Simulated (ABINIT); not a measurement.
Input of an ABINIT 10.8.3 (patched build) run:

File run.abi:

```
# Datasets: one volume each
ndtset 7
getwfk -1
scalecart1 3*0.9795861087
scalecart2 3*0.9864848297
scalecart3 3*0.9932883884
scalecart4 3*1.0000000000
scalecart5 3*1.0066227096
scalecart6 3*1.0131594038
scalecart7 3*1.0196128224

# Pseudopotentials
pp_dirpath "./"
pseudos "Sb.GGA_PBE-JTH.xml"

# Structure
acell 3.16 3.16 3.16 Angstrom
rprim
     1.0000000000     0.0000000000     0.0000000000
     0.0000000000     1.0000000000     0.0000000000
     0.0000000000     0.0000000000     1.0000000000
ntypat 1
znucl 51
natom 1
typat 1
xred
     0.0000000000     0.0000000000     0.0000000000

# Plane-wave basis
ecut 435.382180 eV
pawecutdg 32.0
pawxcdev 0

# k points
kptopt 1
ngkpt 8 8 8
nshiftk 1
shiftk 0.0 0.0 0.0

# Exchange and correlation
ixc -116133

# Bands and occupations
nband 12
occopt 3
tsmear 0.05 eV

# SCF cycle
nstep 100
tolvrs 1.0e-9

# Output
iomode 3
prtwf 1
prtden 0
prteig 0
prtebands 0
enunit 1
```

Potentials or basis: JTH PAW PBE v2.0.

Command:

```sh
$ abinit run.abi > log 2>&1
```

**Question.** Predict the equilibrium volume.

**Answer.** 28.84 Å³/atom (rough: see the caveat).

**Question.** What does it give for the bulk modulus?

**Answer.** 63 GPa (rough).

Energy against volume, from the lowest point:
```csv
volume (Å³/atom),energy (meV/atom)
29.661,0.00
30.292,8.80
30.923,21.63
31.554,38.23
32.186,58.09
32.817,80.88
33.448,106.21
```

Caveat: pressures at fixed basis lie under the slope of the energies; the minimum lies near or beyond the end of the volumes run; the PAW data sets were made with another functional, which shifts forces and pressure a little. The run has no spin-orbit coupling, so splittings on Sb are missing.

The PBEsol equation of state behind this needed 41 s on one thread of Arm Neoverse V2. The host was shared with other jobs, which can slow a run.
